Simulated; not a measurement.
# Charge transition levels of the Sc on the Ga site in AlGaP$_{2}$, term by term

Computed with an electronic-structure code, DFT PBE, scalar-relativistic, plane waves, PAW. Run with 420 eV cutoff, 3×3×3 k-mesh, Gaussian smearing of 0.01 eV, collinear spin in charge +1, -1 alone.

Host crystal, relaxed:

```cif
data_structure
_symmetry_space_group_name_H-M 'P 1'
_symmetry_Int_Tables_number 1
_cell_length_a 3.8961
_cell_length_b 3.8961
_cell_length_c 5.5020
_cell_angle_alpha 90.000
_cell_angle_beta 90.000
_cell_angle_gamma 90.000
_cell_volume 83.52
loop_
_atom_site_label
_atom_site_type_symbol
_atom_site_fract_x
_atom_site_fract_y
_atom_site_fract_z
_atom_site_occupancy
Al1 Al 0.50000 0.50000 0.50000 1
Ga1 Ga 0.00000 0.00000 0.00000 1
P1 P 0.00000 0.50000 0.25116 1
P2 P 0.50000 0.00000 0.74884 1
```

The Sc on the Ga site was set at (0.000, 0.000, 0.000) of the host cell, in a supercell of 8 sites (167 Å³), relaxed at fixed cell in each charge q. The host's Kohn–Sham gap is 1.63 eV and its static dielectric constant 11.6 (mean). For each charge: the supercell's free energy over the neutral one with q electrons exchanged at the valence band top, F(q) − F(0) + qE_v; the image-charge term; and the term that aligns the potential far from the defect with the host's.

| q | F(q) − F(0) + qE_v (eV) | image charge (eV) | alignment (eV) |
| --- | --- | --- | --- |
| +1 | 0.135 | 0.320 | 0.320 |
| 0 | 0.000 | 0.000 | 0.000 |
| -1 | 1.916 | 0.320 | -0.385 |

Question: Add the terms and find the levels between neighbouring charges, ε(q/q′) = [A(q′) − A(q)]/(q − q′), with and without the two corrections.

Answer: A(q): 0.775 eV for +1, 0.000 eV for 0, 1.851 eV for -1.
```tsv
level	corrected (eV over E_v)	uncorrected (eV)
(+1/0)	-0.77	-0.13
(0/-1)	1.85	1.92
```

As a check, a point charge in a simple cubic cell of this volume has q²αe²/(2εL) = 0.320 q² eV (e² = 14.40 eV Å, α = 2.837, L = 5.51 Å); the shape of the real cell can change it somewhat. The term grows as q², so it pushes donor levels down and acceptor levels up. The program doubts the alignment for q = +1, -1, so levels beside it are uncertain by about that term.

Question: Which of these charges is lowest with the Fermi level at the valence band top, at mid-gap and at the conduction band bottom?

Answer: The line A(q) + qE_F that lies lowest gives the charge: 0 at E_F = 0.00 eV, 0 at E_F = 0.82 eV, 0 at E_F = 1.63 eV. (+1/0) and (0/-1) fall outside this Kohn–Sham gap, so the change of charge isn't reached within it; the real gap is usually wider and may hold a localised level, while a level that comes from a carrier in the host's bands only marks the band edge and moves with it. In charge +1, -1 the cell has partly filled levels, from a carrier spread over the host's bands, a defect level that the small cell broadens into a band, or a degenerate defect level that the symmetric start can't split, so the levels beside it are doubtful. In charge +1 the extra carrier may sit in the host's bands, sampled away from their edge; a term of -0.75 eV would put the level beside it at that edge (it also undoes corrections that don't apply to a spread carrier) and isn't included above. In charge -1 the extra carrier may sit in the host's bands, sampled away from their edge; a term of -0.22 eV would put the level beside it at that edge (it also undoes corrections that don't apply to a spread carrier) and isn't included above. Charges beyond those computed could lie lower near the band edges.

Question: The neutral defect forms at -0.46 eV with atoms taken from and returned to the elements. What are the formation energies at those three Fermi levels, and what share of sites would hold the defect at 1200 K with E_F at mid-gap, if the host still stood at that temperature?

Answer: E_f = E_f(0) + A(q) + qE_F = -0.46, -0.46, -0.46 eV. With E_f this low the dilute formula fails: it would go in as a solid solution, not as isolated defects, or these chemical potentials lie outside the host's range of stability. Both elements stand at their elemental potentials, a limit that the host or competing compounds often put out of reach. The small cell and the narrow Kohn–Sham gap leave errors of tenths of an eV or more.

Cost: 4 runs of about 1.1 core-minutes in all, on Arm Neoverse V2 (shared hosts).